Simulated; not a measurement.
## What is wrong with this input? (SiO2)

Intended: SiO2, PBE, plane waves and PAW. The input:

```yaml
crystal:
  lattice:
    - [-2.37405, 2.37405, 3.744]
    - [2.37405, -2.37405, 3.744]
    - [2.37405, 2.37405, -3.744]
  atoms:
    - { symbol: Si, position: [0.0, 0.0, 0.0] }
    - { symbol: Si, position: [0.75, 0.25, 0.5] }
    - { symbol: O, position: [0.99838, 0.625, 0.87338] }
    - { symbol: O, position: [0.375, 0.24838, 0.37338] }
    - { symbol: O, position: [0.75162, 0.125, 0.12662] }
    - { symbol: O, position: [0.875, 0.00162, 0.62662] }
basis:
  ecutwfc: 420
kpoints:
  mp_grid: { grid: [8, 8, 8] }
hamiltonian:
  xc: pbe
  hubbard: { sites: [{ species: Si, l: d, u_eff: 4.0 }] }
scf:
  occupations: { method: gaussian, width: 0.02 }
output:
  forces: true
  stress: true
  eigenvalues: true
```

Command:

```bash
dft run input.yaml --threads 1 --pin off --max-ram 2560MiB --backend cpu --events-out ev --progress --plain --runs-dir out
```

Output, shortened:

```text
Error: inconsistent input (hamiltonian.hubbard.sites[].l, hamiltonian.hubbard.sites[].shell): the file of Si doesn't list 3d, and it can't be added: PBE doesn't bind the shell 3d of the free atom, whose level lies at +0.59 eV. Type an atom or ion with it (hamiltonian.pseudopotentials.projection_atoms), take another file or name another shell
```

**Question.** Which fault does the input hold?
A. Lattice vectors converted from bohr twice
B. Cartesian positions typed as fractional ones
C. No spin polarisation on a magnet
D. A Hubbard U on a shell that the atom lacks
E. Spin-orbit coupling without non-collinear spin

**Answer.** D. The term needs an orbital to project on. The cure is the entry removed.

Fix:

```diff
 hamiltonian:
-  hubbard: { sites: [{ species: Si, l: d, u_eff: 4.0 }] }
```

The mended run converges, with a pressure of 3.52 GPa, a largest force of 0.131 eV/Å, a gap on the mesh of 6.04 eV.

Time of the mended run: 15 s on 1 thread of Arm Neoverse V2, with other jobs on the host, peak memory 0.35 GiB.

This form isn't the usual stable structure of the compound.